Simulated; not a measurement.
## TaN: all-electron results

```yaml
crystal:
  lattice:
    - [2.93994, 0.00000, 0.00000]
    - [-1.46997, 2.54606, 0.00000]
    - [0.00000, 0.00000, 2.89018]
  atoms:
    - { symbol: Ta, position: [0.00000, 0.00000, 0.50000] }
    - { symbol: N, position: [0.66667, 0.33333, 0.00000] }
```

Atom numbers follow the list: Ta1, N2.

Structure from Materials Project entry mp-1459 (possibly hypothetical), not relaxed further.

No spin–orbit coupling, which matters for the heavy atoms here.

Levels of theory: DFT, r2SCAN, all-electron LAPW, scalar-relativistic; DFT, r2SCAN, PAW with the program's default frozen-core files, scalar-relativistic.

For LAPW: a Γ-centred 13×13×11 k mesh, Fermi–Dirac smearing of 0.05 eV, basis error target 1 meV/atom, no spin polarisation. PAW takes a cutoff of 500 eV at this cell (files made with PBE, cores remade for this functional). The runs share mesh, smearing and spin set-up. Values come from LAPW unless marked.

| Item | Value |
| --- | --- |
| Stress xx, yy, zz (compression positive) | -1.33, -1.33, -1.92 GPa |
| Volume per atom | 10.82 Å³ |

Question: Give the computed value. Density of states at the Fermi level (0.2 eV bin).

Answer: 0.02 states/eV per cell.

Question: Band gap: what does the calculation give?

Answer: None at this level of theory (metallic, semimetallic, or a small gap that the functional closes).

Question: Give the computed value. Pressure at this cell.

Answer: -1.53 GPa.

Question: Predict this quantity. Bader charges (from the PAW run).

Answer: Ta1 +1.66, N2 -1.66 e.

Question: Give the computed value. Löwdin charges (with 0.08 e of the cell spilling out of the atomic basis, so their sizes and signs hang on that basis).

Answer: Ta1 0.81, N2 -0.72 e.

Of two timed runs behind this (inputs of 2 atoms), the shorter needed 51 s of wall time and the longer 2 min, on one thread (processor not recorded). The program was a development build.
